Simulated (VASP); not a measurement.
# Bi2Te2Se (R-3m) in VASP: further runs

One crystal, Bi2Te2Se, is run at these levels: PBE; tasks: relaxation of cell and atoms.

All numbers are computed with VASP 6.6.1; they aren't measurements. Logs are shortened: lines on timing, memory, paths and dates and some standing lists are left out, and cuts for length are marked.

### Step 1. The structure

Symmetry: R-3m, No. 166, trigonal system. The conventional cell has a = 4.322 Å, b = 4.322 Å, c = 31.757 Å, α = 90.00°, β = 90.00°, γ = 120.00°. Around Bi (site symmetry 3m) lie 3 Te at 3.05 Å and 3 Se at 3.11 Å. Around Te (site symmetry 3m) lie 3 Bi at 3.05 Å. Se (site symmetry -3m) has 6 Bi at 3.11 Å as nearest neighbours.

The cell is a database's computed one.

### Step 2. Relaxation of cell and atoms, PBE

Contents of INCAR:

```
SYSTEM = Bi2Te2Se
ALGO = Normal ; EDIFF = 1E-6
EDIFFG = -0.01 ; ENCUT = 300
GGA = PE ; IBRION = 2
ISIF = 3 ; ISMEAR = 0
LASPH = .TRUE. ; LCHARG = .FALSE.
LREAL = .FALSE. ; LWAVE = .FALSE.
NELM = 80 ; NSW = 90
PREC = Accurate ; SIGMA = 0.03
```

Contents of KPOINTS:

```
k-points
0
G
  5 5 4
  0 0 0
```

Contents of POSCAR:

```
Bi2Te2Se
1.0
    2.1609687617      1.2476358963     10.5855712543
   -2.1609687617      1.2476358963     10.5855712543
    0.0000000000     -2.4952717926     10.5855712543
Bi Te Se
2 2 1
Direct
    0.6082787600      0.6082787600      0.6082787600
    0.3917212400      0.3917212400      0.3917212400
    0.2195951300      0.2195951300      0.2195951300
    0.7804048700      0.7804048700      0.7804048700
    0.0000000000      0.0000000000      0.0000000000
```

Potentials or basis: VASP PAW PBE potentials, release 64 (Bi, Te, Se).

Command:

```sh
$ cat potpaw_PBE.64/Bi/POTCAR potpaw_PBE.64/Te/POTCAR potpaw_PBE.64/Se/POTCAR > POTCAR
$ mpirun -np 1 vasp_std > vasp.out
```

OUTCAR:

```text
SYSTEM = Bi2Te2Se
   EDIFF = 1E-6
   EDIFFG = -0.01
   ENCUT = 300
   GGA = PE
   IBRION = 2
   ISIF = 3
   ISMEAR = 0
   LASPH = .TRUE.
   LREAL = .FALSE.
   NELM = 80
   NSW = 90
   PREC = Accurate

 ion  position               nearest neighbor table
   1  0.608  0.608  0.608-   3 3.05   3 3.05   3 3.05   5 3.11   5 3.11   5 3.11
   2  0.392  0.392  0.392-   4 3.05   4 3.05   4 3.05   5 3.11   5 3.11   5 3.11
   3  0.220  0.220  0.220-   1 3.05   1 3.05   1 3.05
   4  0.780  0.780  0.780-   2 3.05   2 3.05   2 3.05
   5  0.000  0.000  0.000-   1 3.11   1 3.11   2 3.11   2 3.11   1 3.11   2 3.11

  LATTYP: Found a trigonal (rhomboedric) cell.
 ALAT       =    10.8756930859
 COS(alpha) =     0.9210389187

  Lattice vectors:

 A1 = (   2.1609687617,   1.2476358963,  10.5855712543)
 A2 = (  -2.1609687617,   1.2476358963,  10.5855712543)
 A3 = (   0.0000000000,  -2.4952717926,  10.5855712543)

Analysis of symmetry for initial positions (statically):
=====================================================================
 Subroutine PRICEL returns:
 Original cell was already a primitive cell.

 Routine SETGRP: Setting up the symmetry group for a
 trigonal (rhombohedral) supercell.

 Subroutine GETGRP returns: Found 12 space group operations
 (whereof 12 operations were pure point group operations)
 out of a pool of 12 trial point group operations.

The static configuration has the point symmetry D_3d.

Analysis of symmetry for dynamics (positions and initial velocities):
=====================================================================
 Subroutine PRICEL returns:
 Original cell was already a primitive cell.

 Routine SETGRP: Setting up the symmetry group for a
 trigonal (rhombohedral) supercell.

 Subroutine GETGRP returns: Found 12 space group operations
 (whereof 12 operations were pure point group operations)
 out of a pool of 12 trial point group operations.

The dynamic configuration has the point symmetry D_3d.

 Subroutine INISYM returns: Found 12 space group operations
 (whereof 12 operations are pure point group operations),
 and found     1 'primitive' translations

----------------------------------------------------------------------------------------

                                     Primitive cell

  volume of cell :     171.2387

  direct lattice vectors                    reciprocal lattice vectors
     2.160968762  1.247635896 10.585571254     0.231377708  0.133585982  0.031489404
[... 126 lines left out ...]
   NUPDOWN=      -1.0000    fix difference up-down
   EMIN   =  10.00;   EMAX   =-10.00  energy-range for DOS
   EFERMI =   0.00;   METHOD = LEGACY
   ISMEAR =     0;   SIGMA  =   0.03  broadening in eV -4-tet -1-fermi 0-gaus
   EFERMI_NEDOS =   21; number of points for ismear=-14 and -15
   IALGO  =     38    algorithm
   IMIX   =      4    mixing-type and parameters
     AMIX     =   0.40;   BMIX     =  1.00
     AMIX_MAG =   1.60;   BMIX_MAG =  1.00
  volume/ion in A,a.u.               =      34.25       231.12
  Fermi-wavevector in a.u.,A,eV,Ry     =   0.895214  1.691709 10.903820  0.801408
  Thomas-Fermi vector in A             =   2.017518
   LORBIT       =      0    0 simple, 1 ext, 2 COOP (PROOUT), +10 PAW based schemes
   GGA     = PE    functional components
   LHFCALC =     F    Hartree Fock is set to
   AEXX    =    0.0000 exact exchange contribution
   IVDW    =     0    specifies the selected vdW correction
   LEPSILON=     F    determine dielectric tensor
   LRPA    =     F    only Hartree local field effects (RPA)
 conjugate gradient relaxation of ions
 non-spin polarized calculation
 Gauss-broadening in eV      SIGMA  =   0.03
  energy-cutoff  :      300.00
  volume of cell :      171.24
 maximum number of plane-waves:      2044
 NGX is ok and might be reduce to    64
   NGX = 31   NGY = 31   NGZ = 31

--------------------------------------- Ionic step        1  -------------------------------------------

 number of electron      27.9999999 magnetization

 Free energy of the ion-electron system (eV)
  ---------------------------------------------------
  ext. energy  EPLUGINS =         0.00000000
  ---------------------------------------------------
  free energy    TOTEN  =       -19.06667247 eV

  energy without entropy =      -19.06667247  energy(sigma->0) =      -19.06667247

------------------------ aborting loop because EDIFF is reached ----------------------------------------

  FORCE on cell =-STRESS in cart. coord.  units (eV):
  Direction    XX          YY          ZZ          XY          YZ          ZX
  --------------------------------------------------------------------------------------
  -------------------------------------------------------------------------------------
  Total        0.9473186      0.9473186      0.9180075      0.0000000      0.0000000      0.0000000
  in kB        8.8634902      8.8634902      8.5892434      0.0000000      0.0000000      0.0000000
  external PRESSURE =       8.7720746 kB  Pullay stress =       0.0000000 kB
[... 221 lines left out ...]
--------------------------------------- Ionic step        7  -------------------------------------------

 number of electron      28.0000000 magnetization

 Free energy of the ion-electron system (eV)
  ---------------------------------------------------
  ext. energy  EPLUGINS =         0.00000000
  ---------------------------------------------------
  free energy    TOTEN  =       -19.07490185 eV

  energy without entropy =      -19.07490185  energy(sigma->0) =      -19.07490185

 E-fermi :   4.2983     XC(G=0):  -8.8776

 val. band max:        4.1514976687   @ k =   0.0000   0.0000   0.0000
 cond. band min:       4.6139020632   @ k =   0.0000   0.0000   0.0000
 fundamental gap:      0.4624043945
 Fermi energy:         4.2982689131

 k-point     1 :       0.0000    0.0000    0.0000
  band No.  band energies     occupation
      1      -9.2298      2.00000
      2      -8.0847      2.00000
      3      -7.2549      2.00000
      4      -4.4721      2.00000
      5      -4.0627      2.00000
      6       2.3944      2.00000
[... 481 lines left out ...]
      5      -5.3333      2.00000
      6      -0.4747      2.00000
[... 10 lines left out ...]
     17       6.7446      0.00000
     18       7.2292      0.00000

 [... further k-points ...]

------------------------ aborting loop because EDIFF is reached ----------------------------------------

  FORCE on cell =-STRESS in cart. coord.  units (eV):
  Direction    XX          YY          ZZ          XY          YZ          ZX
  --------------------------------------------------------------------------------------
  -------------------------------------------------------------------------------------
  Total        0.0050596      0.0050596      0.0178402      0.0000000      0.0000000     -0.0000000
  in kB        0.0465446      0.0465446      0.1641155      0.0000000      0.0000000     -0.0000000
  external PRESSURE =       0.0857349 kB  Pullay stress =       0.0000000 kB
[... 20 lines left out ...]
  FREE ENERGIE OF THE ION-ELECTRON SYSTEM (eV)
  ---------------------------------------------------
  free  energy   TOTEN  =       -19.0749018469 eV

  energy  without entropy=      -19.0749018469  energy(sigma->0) =      -19.07490185

 reached required accuracy - stopping structural energy minimisation
```

CONTCAR:

```text
Bi2Te2Se
   1.00000000000000
     2.1741629772590665    1.2552535802051787   10.6361801221593435
    -2.1741629772590665    1.2552535802051787   10.6361801221593435
    -0.0000000000000000   -2.5105071604103575   10.6361801221593435
  Bi              Te              Se
     2     2     1
Direct
     0.6083166771575380    0.6083166771575380    0.6083166771575380
     0.3916833228424620    0.3916833228424620    0.3916833228424620
     0.2195613921929818    0.2195613921929818    0.2195613921929818
     0.7804386078070181    0.7804386078070181    0.7804386078070181
     0.0000000000000000    0.0000000000000000    0.0000000000000000

  0.00000000E+00  0.00000000E+00  0.00000000E+00
  0.00000000E+00  0.00000000E+00  0.00000000E+00
  0.00000000E+00  0.00000000E+00  0.00000000E+00
  0.00000000E+00  0.00000000E+00  0.00000000E+00
  0.00000000E+00  0.00000000E+00  0.00000000E+00
```

It took 9.4 min on 1 thread of Intel Xeon Platinum 8559C (Emerald Rapids), shared host; peak memory 0.64 GiB.

Results:

* Free energy: -19.0749 eV
* Relaxed volume: 34.83 Å³/atom
* Relaxed cell: a = 10.928 Å, b = 10.928 Å, c = 10.928 Å, α = 22.95°, β = 22.95°, γ = 22.95°
* Space group after relaxing (to 0.05 Å): R-3m (No. 166)
* Energy gained by relaxing: 1.6 meV/atom
* Ionic steps: 7
* Pressure after relaxing: 0.0 GPa
* Largest force after relaxing: 0.010 eV/Å
* Band gap on the k mesh: 0.46 eV, direct

Forces on the atoms (eV/Å):
```
Bi   0.000  0.000  0.010
Bi   0.000  0.000 -0.010
Te   0.000  0.000  0.005
Te   0.000  0.000 -0.005
Se   0.000  0.000  0.000
```

The path:
```
step  energy change (eV)  largest force (eV/Å)  pressure (GPa)  volume (Å³)
   1              0.0000                0.1425            0.88       171.24
   2             -0.0041                0.1373           -0.55       175.93
   3             -0.0081                0.0246            0.03       173.97
   4             -0.0081                0.0279            0.01       174.02
   5             -0.0082                0.0197           -0.01       174.13
   6             -0.0082                0.0106           -0.01       174.24
   7             -0.0082                0.0096            0.01       174.16
```

Final structure:
```xyz
5
Lattice="2.1742 1.2553 10.6362 -2.1742 1.2553 10.6362 0.0000 -2.5105 10.6362" Properties=species:S:1:pos:R:3 pbc="T T T"
Bi    0.0000    0.0000   19.4105
Bi    0.0000    0.0000   12.4980
Te    0.0000    0.0000    7.0059
Te    0.0000    0.0000   24.9027
Se    0.0000    0.0000    0.0000
```

Caveat: the k mesh is coarse (spacing up to 0.42 Å⁻¹), so the values aren't converged; spin-orbit coupling is left out, which as a rule narrows the gap of such compounds by several tenths of an eV; an odd mesh through Γ misses points on the zone boundary, where band edges often lie.

### Step 3. Relaxation of cell and atoms, PBE

This run uses another cell than the first one, of 34.83 Å³/atom, 1.017 times its volume.

Changes to INCAR since step 2:

```diff
@@ -1,4 +1,4 @@
 SYSTEM = Bi2Te2Se
-ALGO = Normal ; EDIFF = 1E-6
-EDIFFG = -0.01 ; ENCUT = 300
+ALGO = Normal ; EDIFF = 1E-7
+EDIFFG = -0.005 ; ENCUT = 300
 GGA = PE ; IBRION = 2
```

KPOINTS is that of step 2.

Contents of POSCAR:

```
Bi2Te2Se                                
1.0
    2.1741629773      1.2552535802     10.6361801222
   -2.1741629773      1.2552535802     10.6361801222
   -0.0000000000     -2.5105071604     10.6361801222
  Bi              Te              Se            
     2     2     1
Direct
     0.6083166771575380    0.6083166771575380    0.6083166771575380
     0.3916833228424620    0.3916833228424620    0.3916833228424620
     0.2195613921929818    0.2195613921929818    0.2195613921929818
     0.7804386078070181    0.7804386078070181    0.7804386078070181
     0.0000000000000000    0.0000000000000000    0.0000000000000000
```

Potentials or basis: VASP PAW PBE potentials, release 64 (Bi, Te, Se).

Command:

```sh
$ cat potpaw_PBE.64/Bi/POTCAR potpaw_PBE.64/Te/POTCAR potpaw_PBE.64/Se/POTCAR > POTCAR
$ mpirun -np 1 vasp_std > vasp.out
```

Run time: 24 min. Hardware: 1 thread of Intel Xeon Platinum 8559C (Emerald Rapids), shared host; peak memory 0.68 GiB.

Results (log left out):

```yaml
Free_energy: -19.0755 eV
Relaxed_volume: 35.14 Å³/atom
Relaxed_cell: a = 11.020 Å, b = 11.020 Å, c = 11.020 Å, α = 22.76°, β = 22.76°, γ = 22.76°
Space_group_after_relaxing_to_0.05_Å: R-3m (No. 166)
Energy_gained_by_relaxing: 0.1 meV/atom
Ionic_steps: 17
Pressure_after_relaxing: 0.0 GPa
Band_gap_on_the_k_mesh: 0.52 eV, direct
```

Step by step:
| step | energy change (eV) | largest force (eV/Å) | pressure (GPa) | volume (Å³) |
| --- | --- | --- | --- | --- |
| 1 | 0.0000 | 0.0095 | 0.01 | 174.16 |
| 2 | 0.0000 | 0.0101 | -0.01 | 174.25 |
| 3 | 0.0000 | 0.0129 | -0.02 | 174.29 |
| 4 | 0.0000 | 0.0130 | -0.01 | 174.30 |
| 5 | 0.0000 | 0.0135 | -0.01 | 174.32 |
| 6 | -0.0001 | 0.0145 | -0.01 | 174.35 |
| 7 | -0.0001 | 0.0165 | 0.01 | 174.43 |
| 8 | -0.0001 | 0.0338 | 0.04 | 174.59 |
| 9 | -0.0002 | 0.0227 | 0.02 | 174.49 |
| 10 | -0.0002 | 0.0217 | 0.02 | 174.53 |
| 11 | -0.0002 | 0.0187 | 0.02 | 174.63 |
| 12 | -0.0003 | 0.0127 | 0.02 | 174.83 |
| 13 | -0.0004 | 0.0044 | 0.03 | 175.24 |
| 14 | -0.0004 | 0.0096 | 0.03 | 175.41 |
| 15 | -0.0005 | 0.0029 | -0.03 | 175.79 |
| 16 | -0.0005 | 0.0007 | -0.01 | 175.68 |
| 17 | -0.0005 | 0.0006 | -0.01 | 175.70 |

Final structure:
```
Bi Te Se
1.0
     2.17407    1.25520   10.73057
    -2.17407    1.25520   10.73057
     0.00000   -2.51040   10.73057
Bi Te Se
2 2 1
Direct
  0.60887 0.60887 0.60887
  0.39113 0.39113 0.39113
  0.22060 0.22060 0.22060
  0.77939 0.77939 0.77939
  0.00000 0.00000 0.00000
```

Levels at points of the mesh, in eV from the valence-band top:
```
           k point  band 10  band 11  band 12  band 13  band 14  band 15  band 16  band 17  band 18
(0.00, 0.00, 0.00)    -0.91    -0.91    -0.54    -0.54     0.00     0.52     1.47     1.47     2.25
(0.00, 0.00, 0.50)    -2.31    -2.02    -1.44    -0.75    -0.49     1.19     2.09     2.87     3.18
```

Caveat: the k mesh is coarse (spacing up to 0.42 Å⁻¹), so the values aren't converged; spin-orbit coupling is left out, which as a rule narrows the gap of such compounds by several tenths of an eV; an odd mesh through Γ misses points on the zone boundary, where band edges often lie.

### Step 4. Relaxation of cell and atoms, PBE

Contents of INCAR:

```
ALGO     = Normal         # electronic algorithm
EDIFF    = 1E-6           # SCF threshold, eV
EDIFFG   = -0.01          # ionic threshold
ENCUT    = 600            # plane-wave cutoff, eV
GGA      = PE             # functional
IBRION   = 2              # ionic algorithm
ISIF     = 3              # what is computed and relaxed
ISMEAR   = 0              # smearing method
KPAR     = 2            
LASPH    = T              # aspherical terms in the spheres
LCHARG   = F              # write CHGCAR
LREAL    = F              # projectors in reciprocal space
LWAVE    = F              # write WAVECAR
NELM     = 80             # most SCF steps
NSW      = 90             # ionic steps
PREC     = Accurate       # precision mode
SIGMA    = 0.03           # smearing width, eV
```

Contents of KPOINTS:

```
k-points
0
Gamma
  9 9 7
```

Contents of POSCAR:

```
Bi2Te2Se
1.0
    2.1609687617      1.2476358963     10.5855712543
   -2.1609687617      1.2476358963     10.5855712543
    0.0000000000     -2.4952717926     10.5855712543
Bi Te Se
2 2 1
Direct
    0.6082787600      0.6082787600      0.6082787600
    0.3917212400      0.3917212400      0.3917212400
    0.2195951300      0.2195951300      0.2195951300
    0.7804048700      0.7804048700      0.7804048700
    0.0000000000      0.0000000000      0.0000000000
```

Potentials or basis: VASP PAW PBE potentials, release 64 (Bi_d, Te, Se).

Command:

```sh
$ cat potpaw_PBE.64/Bi_d/POTCAR potpaw_PBE.64/Te/POTCAR potpaw_PBE.64/Se/POTCAR > POTCAR
$ mpirun -np 2 vasp_std > vasp.out
```

It took 2.9 h on 2 MPI ranks of Intel Xeon Platinum 8259CL at 2.50GHz (Skylake/Cascade Lake), shared host; peak memory 2.1 GiB.

The run converged. Its results:

```yaml
Free_energy: -19.0905 eV
Relaxed_volume: 34.89 Å³/atom
Relaxed_cell: a = 10.932 Å, b = 10.932 Å, c = 10.932 Å, α = 22.96°, β = 22.96°, γ = 22.96°
Space_group_after_relaxing_to_0.05_Å: R-3m (No. 166)
Energy_gained_by_relaxing: 1.8 meV/atom
Ionic_steps: 6
Pressure_after_relaxing: 0.0 GPa
Largest_force_after_relaxing: 0.003 eV/Å
Band_gap_on_the_k_mesh: 0.46 eV, direct
```

Forces on the atoms (eV/Å):
```
Bi   0.000  0.000  0.003
Bi   0.000  0.000 -0.003
Te   0.000  0.000  0.001
Te   0.000  0.000 -0.001
Se   0.000  0.000  0.000
```

Step by step:
| step | energy change (eV) | largest force (eV/Å) | pressure (GPa) | volume (Å³) |
| --- | --- | --- | --- | --- |
| 1 | 0.0000 | 0.1442 | 0.91 | 171.24 |
| 2 | -0.0048 | 0.1309 | -0.55 | 176.09 |
| 3 | -0.0087 | 0.0355 | 0.02 | 174.12 |
| 4 | -0.0087 | 0.0394 | 0.02 | 174.18 |
| 5 | -0.0088 | 0.0169 | 0.01 | 174.31 |
| 6 | -0.0089 | 0.0033 | 0.00 | 174.44 |

Final structure:
```
CELL_PARAMETERS angstrom
2.17553 1.25604 10.63944
-2.17553 1.25604 10.63944
0.00000 -2.51209 10.63944
ATOMIC_POSITIONS crystal
Bi 0.60822 0.60822 0.60822
Bi 0.39178 0.39178 0.39178
Te 0.21953 0.21953 0.21953
Te 0.78047 0.78047 0.78047
Se 0.00000 0.00000 0.00000
```

Levels at points of the mesh, in eV from the valence-band top:
| k point | band 22 | band 23 | band 24 | band 25 | band 26 | band 27 |
| --- | --- | --- | --- | --- | --- | --- |
| (0.00, 0.00, 0.00) | -0.59 | -0.59 | 0.00 | 0.46 | 1.40 | 1.40 |

Caveat: spin-orbit coupling is left out, which as a rule narrows the gap of such compounds by several tenths of an eV; an odd mesh through Γ misses points on the zone boundary, where band edges often lie.

### Step 5. Relaxation of cell and atoms, PBE

This run uses another cell than the first one, of 34.89 Å³/atom, 1.019 times its volume.

Changes to INCAR since step 4:

```diff
@@ -1,4 +1,4 @@
 ALGO     = Normal         # electronic algorithm
-EDIFF    = 1E-6           # SCF threshold, eV
-EDIFFG   = -0.01          # ionic threshold
+EDIFF    = 1E-7           # SCF threshold, eV
+EDIFFG   = -0.005         # ionic threshold
 ENCUT    = 600            # plane-wave cutoff, eV
```

KPOINTS is that of step 4.

Contents of POSCAR:

```
Bi2Te2Se                                
1.0
    2.1755299896      1.2560428251     10.6394371515
   -2.1755299896      1.2560428251     10.6394371515
    0.0000000000     -2.5120856503     10.6394371515
  Bi              Te              Se            
     2     2     1
Direct
     0.6082185643277931    0.6082185643277931    0.6082185643277931
     0.3917814356722067    0.3917814356722067    0.3917814356722067
     0.2195310977486922    0.2195310977486922    0.2195310977486922
     0.7804689022513077    0.7804689022513077    0.7804689022513077
     0.0000000000000000    0.0000000000000000    0.0000000000000000
```

Command:

```sh
$ cat potpaw_PBE.64/Bi_d/POTCAR potpaw_PBE.64/Te/POTCAR potpaw_PBE.64/Se/POTCAR > POTCAR
$ mpirun -np 2 vasp_std > vasp.out
```

Wall time 61 min (2 MPI ranks of Intel Xeon Platinum 8259CL at 2.50GHz (Skylake/Cascade Lake), shared host); peak memory 2.1 GiB.

It converged, with:

* Free energy: -19.0908 eV
* Pressure after relaxing: 0.0 GPa
* Band gap on the k mesh: 0.46 eV, direct

Forces in eV/Å, atoms in the order of the input:
```
Bi   0.000  0.000  0.002
Bi   0.000  0.000 -0.002
Te   0.000  0.000  0.001
Te   0.000  0.000 -0.001
Se   0.000  0.000  0.000
```

Final structure:
```
Bi Te Se
1.0
     2.17553    1.25604   10.63944
    -2.17553    1.25604   10.63944
     0.00000   -2.51209   10.63944
Bi Te Se
2 2 1
Direct
  0.60822 0.60822 0.60822
  0.39178 0.39178 0.39178
  0.21953 0.21953 0.21953
  0.78047 0.78047 0.78047
  0.00000 0.00000 0.00000
```

Levels at points of the mesh, in eV from the valence-band top:
| k point | band 21 | band 22 | band 23 | band 24 | band 25 | band 26 | band 27 | band 28 |
| --- | --- | --- | --- | --- | --- | --- | --- | --- |
| (0.00, 0.00, 0.00) | -0.98 | -0.59 | -0.59 | 0.00 | 0.46 | 1.40 | 1.40 | 2.20 |

Caveat: the relaxation stopped at its first step, so nothing moved; spin-orbit coupling is left out, which as a rule narrows the gap of such compounds by several tenths of an eV; an odd mesh through Γ misses points on the zone boundary, where band edges often lie.
